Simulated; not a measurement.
# Fe on a Hf site in HfS$_{3}$

All numbers below come from DFT PBEsol, scalar-relativistic, plane waves, PAW. Run with 420 eV cutoff, 2×2×2 k-mesh, shifted by half a step, Gaussian smearing of 0.01 eV, collinear spin.

Host crystal, relaxed:

```
Hf S
1.0
     5.03894    0.00000    0.01776
     0.00000    3.56800    0.00000
    -1.15211    0.00000    9.00592
Hf S
2 6
Direct
  0.28388 0.75000 0.65263
  0.71612 0.25000 0.34737
  0.88567 0.75000 0.17656
  0.11433 0.25000 0.82344
  0.23816 0.25000 0.44667
  0.76184 0.75000 0.55333
  0.52946 0.25000 0.82375
  0.47054 0.75000 0.17625
```

Supercell of 48 atoms, rows in host cell vectors: -1 0 -1; 2 0 0; 0 -3 0. Atoms relax at the host's cell, keeping the symmetry that the supercell leaves at the site. The cell is small, so energies carry finite-size errors of tenths of an eV. The host's Kohn–Sham gap is 0.89 eV. Atoms are taken from and returned to the elements' standard states.

Spin-orbit coupling is left out, which matters for the bands and energies of heavy elements.

Defect: Fe on a Hf site set at (0.284, 0.750, 0.653) of the host cell. Before relaxation its nearest neighbours are 2 S at 2.57 Å, 4 S at 2.58 Å, 2 S at 2.67 Å.

| charge | E_f at the valence band top (eV) | moment (μB) | largest move (Å) | atoms near the site |
| --- | --- | --- | --- | --- |
| 0 | 5.43 | 4.00 | 0.43 | 2 S at 2.31 Å, 2 S at 2.35 Å, 1 S at 2.55 Å, 1 S at 2.66 Å, 2 S at 3.02 Å |

Time and hardware: 5 of the runs behind this needed 3.7 s to 34 min of wall time each (median 17 s), on 1 to 8 threads of Intel Xeon Platinum 8488C (Sapphire Rapids) or Intel Xeon at 2.5 GHz (Skylake/Cascade Lake), where recorded. For example: PBEsol single point, 22 s on 4 threads; PBEsol relaxation, 34 min on 4 threads. This isn't a like-for-like benchmark. Some machines were shared, so the times are rough. The program was a development build.
